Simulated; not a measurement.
# AlTlF4: reading a single point

```
Tl Al F
1.0
     3.68538    0.00000    0.00000
     0.00000    3.68538    0.00000
     0.00000    0.00000    6.48474
Tl Al F
1 1 4
Direct
  0.50000 0.50000 0.50000
  0.00000 0.00000 0.00000
  0.50000 0.00000 0.00000
  0.00000 0.50000 0.00000
  0.00000 0.00000 0.27280
  0.00000 0.00000 0.72720
```

Single point with PBE, no spin polarisation. Cutoff 420 eV, PAW datasets, 7×7×4 Γ-centred k mesh, methfessel-paxton filling (width 0.1004 eV).

**Formation energy.** -2.97 eV an atom against the elements' usual phases (free molecules for gases, crystals otherwise, with no correction for O₂ or N₂), so it is bound against them; other compounds may still compete. Relaxing would lower it.
**Forces.** The largest is on F5 (and as large on other atoms): 0.46 eV/Å, components (0.00, 0.00, 0.46). It makes 180° with the line to a nearest neighbour, Al2 at 1.77 Å, pointing away from it.
**Charges.** Bader charges in e: Al +2.61, Tl +0.88, F -0.87. In the mean Al gives up most and F takes most.
**Electronic structure.** The gap is 4.24 eV, indirect (the least direct gap found is 4.40 eV).
**Stress.** The pressure is 1.7 GPa (compression positive), so with the atoms held at these fractions the cell would first expand. The principal stresses 1.2, 1.2, 2.6 GPa differ, so its shape would change too.

Origin: a database entry at a rescaled volume. Caveats: no spin-orbit coupling, which can shift this gap by tenths of an eV; the mesh misses a band edge that the path finds.

Time and hardware: the run behind this (6 atoms in its input) took 54 s (wall time) on one thread (processor not recorded). The program was a development build.
